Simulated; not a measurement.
One atom moved over a plane in Si

Level of theory: DFT LDA, scalar-relativistic, plane waves, PAW. The runs took a 420 eV cutoff, a Γ-centred 24×24×10 mesh and Gaussian smearing (0.15 eV). No spin polarisation. Energies are free energies at this smearing, counted from the undisturbed cell; pressure is positive in compression.

Reference structure (as given, not relaxed at this level; it stands at -0.3 GPa; this form isn't the usual structure):

```xyz
2
Lattice="2.6656 0.0000 0.0000 -1.3328 2.3085 0.0000 0.0000 0.0000 4.5063" Properties=species:S:1:pos:R:3 pbc="T T T"
Si    0.0000    1.5390    1.1266
Si    1.3328    0.7695    3.3797
```

Atom 1 (Si) is moved by p along (1.000, 0.000, 0.000) and q along (0.000, 0.000, 1.000) (Å), all else fixed. Points are written (p, q).

Energy above the undisturbed cell in eV/cell (a dash: not computed):

```csv
p \ q,-0.300,-0.150,0.000,0.150,0.300
-0.300,?,0.03,-0.02,0.03,?
-0.150,?,0.04,-0.01,0.04,?
0.000,0.19,0.04,0.00,0.04,0.19
0.150,?,0.04,-0.01,0.04,?
0.300,?,0.03,-0.02,0.03,?
```

(1) Fill in the withheld energies.

Results:

(1) (-0.300, -0.300): 0.20; (-0.300, 0.300): 0.20; (-0.150, -0.300): 0.19; (-0.150, 0.300): 0.19; (0.150, -0.300): 0.19; (0.150, 0.300): 0.19; (0.300, -0.300): 0.20; (0.300, 0.300): 0.20.

Run times: 9 of the runs behind this (LDA single point; inputs of 2 atoms) needed 13 s to 2.1 min of wall time each (median 52 s), on one thread of Intel Xeon at 2.5 GHz (Skylake/Cascade Lake). Launch command: `dft run input.yaml --threads 1 --pin off --max-ram 2560MiB --backend cpu --events-out ev --progress --plain --runs-dir out`. The hosts were shared with other jobs. The program was a development build.
